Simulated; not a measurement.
# P4S5, one structure, two calculations

Cell: a computed structure from the Materials Project (it need not be an observed phase), taken as it stands.

Space group P2_1 (No. 4); a = 6.5535, b = 11.1622, c = 6.9014 Å, β = 111.72°.

```csv
site,Wyckoff,site symmetry,x,y,z
P1,2a,1,0.3183,0.0080,0.6040
P3,2a,1,0.5386,0.1345,0.5139
P5,2a,1,0.2497,0.2584,0.4355
P7,2a,1,0.5209,0.2375,0.9460
S9,2a,1,0.3712,0.0671,0.9111
S11,2a,1,0.7467,0.2053,0.7928
S13,2a,1,0.2869,0.3449,0.7168
S15,2a,1,0.0446,0.1089,0.3913
S17,2a,1,0.1578,0.3744,0.2118
```

One atom of each set is listed.

First run. All values are calculated (DFT, PBE, plane waves and PAW, scalar-relativistic, 420 eV cutoff, Γ-centred 5×3×5 k-points, Fermi–Dirac smearing 0.05 eV), not measured.

| site | V_zz (10²¹ V/m²) | η |
| --- | --- | --- |
| P1 | -11.26 | 0.28 |
| P3 | -10.90 | 0.09 |
| P5 | -4.99 | 0.34 |
| P7 | -12.09 | 0.07 |
| S9 | -18.84 | 0.70 |
| S11 | -18.90 | 0.81 |
| S13 | -19.73 | 0.58 |
| S15 | -18.04 | 0.62 |
| S17 | 17.16 | 0.22 |

Second run. The same atoms and settings, except that the functional is r2SCAN and the cutoff is 500 eV.

(1) What does the second run give?

Results:

(1) 

```csv
site,V_zz,η,change of V_zz
P1,-11.73,0.27,-0.47
P3,-11.32,0.09,-0.42
P5,-5.25,0.31,-0.26
P7,-12.53,0.07,-0.44
S9,-19.03,0.73,-0.19
S11,-19.15,0.83,-0.25
S13,-19.85,0.60,-0.12
S15,-18.22,0.64,-0.18
S17,17.30,0.22,+0.14
```

The largest change of V_zz is on P1, from -11.26 to -11.73. In per cent, |V_zz| changes by +4 to +5 on P, +1 on S (all sites that start above 0.5).

For the first run: The largest force is 0.5 eV/Å, so the atoms aren't at the calculated equilibrium and relaxing them would move these values.

Run times: of two timed runs behind this (inputs of 18 atoms), the shorter took 66 s of wall time and the longer 1.9 min, on one thread of Intel Xeon 6975P-C (Granite Rapids). Launch command: `dft run input.yaml --threads 1 --pin off --max-ram 2560MiB --backend cpu --events-out ev --progress --plain --runs-dir out`. The hosts were shared, so the times are rough. The program was a development build.
